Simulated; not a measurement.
# NaTiO₂: what changed settings do

The reference input for the program (plane-wave DFT with PAW):

```yaml
crystal:
  lattice:
    - [1.50659145, 0.8698309792, 5.3990454898]
    - [-1.50659145, 0.8698309792, 5.3990454898]
    - [0.0, -1.7396619585, 5.3990454898]
  atoms:
    - { symbol: Na, position: [0.0, 0.0, 0.0] }
    - { symbol: Ti, position: [0.5, 0.5, 0.5], spin: 1.0 }
    - { symbol: O, position: [0.76380361, 0.76380361, 0.76380361] }
    - { symbol: O, position: [0.23619639, 0.23619639, 0.23619639] }
basis:
  ecutwfc: 420
kpoints:
  mp_grid: { grid: [6, 6, 6] }
hamiltonian:
  xc: pbe
scf:
  occupations: { method: gaussian, width: 0.1 }
  lower_state_search: "off"
output:
  forces: true
  stress: true
  eigenvalues: true
  populations: true
magnetization:
  spin_polarized: true
```

Command:

```bash
dft run input.yaml --threads 1 --pin off --max-ram 1331MiB --backend cpu --events-out ev --progress --plain --runs-dir out
```

The run converges in 16 SCF iterations on 32 irreducible k-points: pressure 2.50 GPa, largest force 0.066 eV/Å, no gap, cell moment 0.66 μB.

These settings were drawn at random to show what each does; none of the numbers is a converged property of the crystal. Each trial's input is given as a difference from the reference's; energies are extrapolated to zero smearing where there is one, and pressure is positive in compression. Charged cells sit in a uniform background, and their pressures hang on that convention.

Trial 1:

```diff
 crystal:
   atoms:
-    - { symbol: Ti, position: [0.5, 0.5, 0.5], spin: 1.0 }
+    - { symbol: Ti, position: [0.5, 0.5, 0.5], spin: 0.48 }
 kpoints:
-  mp_grid: { grid: [6, 6, 6] }
+  mp_grid: { grid: [3, 3, 3] }
```

What does the program give?

The run converges in 15 SCF iterations on 6 irreducible k-points: energy 19.6 meV per atom below the reference, pressure 1.41 GPa, largest force 0.288 eV/Å, no gap, cell moment 0.33 μB.

Trial 2:

```diff
 crystal:
   atoms:
-    - { symbol: Ti, position: [0.5, 0.5, 0.5], spin: 1.0 }
+    - { symbol: Ti, position: [0.5, 0.5, 0.5], spin: 0.48 }
 kpoints:
-  mp_grid: { grid: [6, 6, 6] }
+  mp_grid: { kspacing: 0.77 }
 output:
+  dos: { method: smearing }
```

How does this run end?

The run converges in 21 SCF iterations on 13 irreducible k-points: energy 9.37 meV per atom below the reference, pressure 1.63 GPa, largest force 0.209 eV/Å, no gap, cell moment 0.05 μB. It warns that the starting moments were lost.

Trial 3:

```diff
 crystal:
   atoms:
-    - { symbol: Ti, position: [0.5, 0.5, 0.5], spin: 1.0 }
+    - { symbol: Ti, position: [0.5, 0.5, 0.5], spin: 0.48 }
 basis:
-  ecutwfc: 420
+  ecutwfc: "49 Ry"
 kpoints:
-  mp_grid: { grid: [6, 6, 6] }
+  mp_grid: { grid: [3, 3, 3] }
 scf:
+  max_iter: 20
```

What happens?

The run converges in 14 SCF iterations on 6 irreducible k-points: energy 23.3 meV per atom below the reference, pressure 1.43 GPa, largest force 0.288 eV/Å, no gap, cell moment 0.33 μB.

Trial 4:

```diff
 crystal:
   atoms:
-    - { symbol: Ti, position: [0.5, 0.5, 0.5], spin: 1.0 }
+    - { symbol: Ti, position: [0.5, 0.5, 0.5], spin: 0.48 }
 scf:
+  n_extra_bands: 2
```

How does this run end?

The run converges in 16 SCF iterations on 32 irreducible k-points: the reference's energy to 0.01 meV per atom, pressure 2.50 GPa, largest force 0.066 eV/Å, no gap, cell moment 0.66 μB. It warns that the bands leave little room for a larger moment.

Trial 5:

```diff
 crystal:
   atoms:
-    - { symbol: Ti, position: [0.5, 0.5, 0.5], spin: 1.0 }
+    - { symbol: Ti, position: [0.5, 0.5, 0.5], spin: 0.48 }
+total_charge: -0.5
 basis:
-  ecutwfc: 420
+  ecutwfc: "0.4 keV"
 scf:
+  max_iter: 55
```

How does this run end?

The program refuses the input:

```text
Error: YAML parse error: error: line 13 column 12: unknown unit factor `keV`
```

Next try, with these keys changed back:

```diff
 basis:
-  ecutwfc: "0.4 keV"
+  ecutwfc: 420
```

The run converges in 21 SCF iterations on 32 irreducible k-points: pressure -4.48 GPa (with the neutralising background of the charged cell), largest force 1.374 eV/Å, no gap, cell moment 0.70 μB.

Trial 6:

```diff
 crystal:
   atoms:
-    - { symbol: Ti, position: [0.5, 0.5, 0.5], spin: 1.0 }
+    - { symbol: Ti, position: [0.5, 0.5, 0.5], spin: 0.48 }
 basis:
-  ecutwfc: 420
+  ecutwfc: 340
 kpoints:
-  mp_grid: { grid: [6, 6, 6] }
+  mp_grid: { grid: [6, 1, 5] }
```

What does the program give?

The run converges in 16 SCF iterations on 16 irreducible k-points: energy 76.1 meV per atom above the reference, pressure 2.70 GPa, largest force 0.167 eV/Å, no gap, cell moment 0.41 μB. It warns that the cutoff lies under the recommended one, 420 eV for these potentials; that the mesh lowers the symmetry.

Trial 7:

```diff
 crystal:
   lattice:
-    - [1.506591450015, 0.8698309792081, 5.399045489803]
-    - [-1.506591450015, 0.8698309792081, 5.399045489803]
-    - [0.0, -1.7396619585, 5.3990454898]
+    - [1.506591450015, 0.8698309792081, 5.399045489803]
+    - [-1.506591450015, 0.8698309792081, 5.399045489803]
+    - [0.0, 1.739661958416, 10.79809097961]
   atoms:
-    - { symbol: Ti, position: [0.5, 0.5, 0.5], spin: 1.0 }
+    - { symbol: Ti, position: [0.5, 0.5, 0.5], spin: 0.48 }
 basis:
-  ecutwfc: 420
+  ecutwfc: 60
+  xc_grid: 4
 kpoints:
-  mp_grid: { grid: [6, 6, 6] }
+  mp_grid: { grid: [4, 3, 6] }
 scf:
-  occupations: { method: gaussian, width: 0.1 }
+  occupations: { method: fermi_dirac, width: "3000 K" }
+  mixing: { preconditioner: kerker, q_tf: 0.52 }
+  initial_density: { chi_scale: 0, normalization: atom }
+  max_iter: 74
```

What happens?

The program refuses the input:

```text
Error: invalid value for `crystal.lattice`: the lattice is degenerate (Ω = 0.000000000013738343795921537 Å³): its volume is under 1e-10 Å³
```

Next try, with these keys changed back:

```diff
 crystal:
   lattice:
-    - [1.50659145, 0.8698309792, 5.3990454898]
-    - [-1.50659145, 0.8698309792, 5.3990454898]
-    - [0.0, 1.739661958416, 10.79809097961]
+    - [1.50659145, 0.8698309792, 5.3990454898]
+    - [-1.50659145, 0.8698309792, 5.3990454898]
+    - [0.0, -1.7396619585, 5.3990454898]
```

It warns that the cutoff lies under the recommended one, 420 eV for these potentials; that the mesh lowers the symmetry. The SCF settles after 14 iterations, but the program refuses the result:

```text
Error: refused after 14 iterations: one_centre_occupation = 4.21e0 (threshold 2.00e0); read on the Na atom at site 0 (counted from 0), in its partial waves of l = 1. The loop had accepted its state. The figure is how many electrons the atom's PAW partial-wave expansion lays in one spin orbital inside its sphere …
```

Trial 8:

```diff
 crystal:
   atoms:
-    - { symbol: Ti, position: [0.5, 0.5, 0.5], spin: 1.0 }
+    - { symbol: Ti, position: [0.5, 0.5, 0.5], spin: 0.48 }
 hamiltonian:
+  dispersion: d3bj
```

What does the program give?

The run converges in 16 SCF iterations on 32 irreducible k-points: pressure -2.10 GPa, largest force 0.065 eV/Å, no gap, cell moment 0.66 μB.

Trial 9:

```diff
 crystal:
   atoms:
-    - { symbol: Ti, position: [0.5, 0.5, 0.5], spin: 1.0 }
+    - { symbol: Ti, position: [0.5, 0.5, 0.5], spin: 0.48 }
 basis:
-  ecutwfc: 420
+  ecutwfc: "8 Ha"
 kpoints:
-  mp_grid: { grid: [6, 6, 6] }
+  mp_grid: { grid: [3, 3, 3] }
 hamiltonian:
+  hubbard: { sites: [{ species: Ti, l: d, u_eff: 4.2 }] }
 scf:
-  occupations: { method: gaussian, width: 0.1 }
+  occupations: { method: fermi_dirac, width: "0.01 Ry" }
+  n_extra_bands: 2
```

What does the program give?

The run converges in 14 SCF iterations on 6 irreducible k-points: pressure -4.84 GPa (unreliable at so low a cutoff), largest force 0.614 eV/Å (unreliable too), no gap, cell moment 1.00 μB. It warns that the cutoff lies under the recommended one, 420 eV for these potentials; that the count of filled bands differs between k-points; that the bands leave little room for a larger moment. Under a U the state reached may not be the lowest.

Trial 10:

```diff
 crystal:
   atoms:
-    - { symbol: Ti, position: [0.5, 0.5, 0.5], spin: 1.0 }
+    - { symbol: Ti, position: [0.5, 0.5, 0.5], spin: 0.48 }
 kpoints:
-  mp_grid: { grid: [6, 6, 6] }
+  mp_grid: { grid: [1, 3, 5] }
 scf:
-  occupations: { method: gaussian, width: 0.1 }
+  occupations: { method: cold, width: 0.048 }
```

What happens?

The run converges in 17 SCF iterations on 8 irreducible k-points: energy 4.58 meV per atom above the reference, pressure 2.14 GPa, largest force 0.303 eV/Å, no gap, cell moment 0.20 μB. It warns that the state wasn't tested for a lower one; that the mesh lowers the symmetry.

Timing: 11 of the runs behind this (inputs of 4 atoms; 1 unconverged or failed) lasted 3.4 to 16 s of wall time each (median 6.6 s), on one thread (processor not recorded). For example: PBE+U single point, 4 s; PBE single point (8 runs), 3.8 to 16 s each; PBE+D3(BJ) single point, 13 s. The times give a sense of scale, and aren't a controlled comparison. The program was a development build.
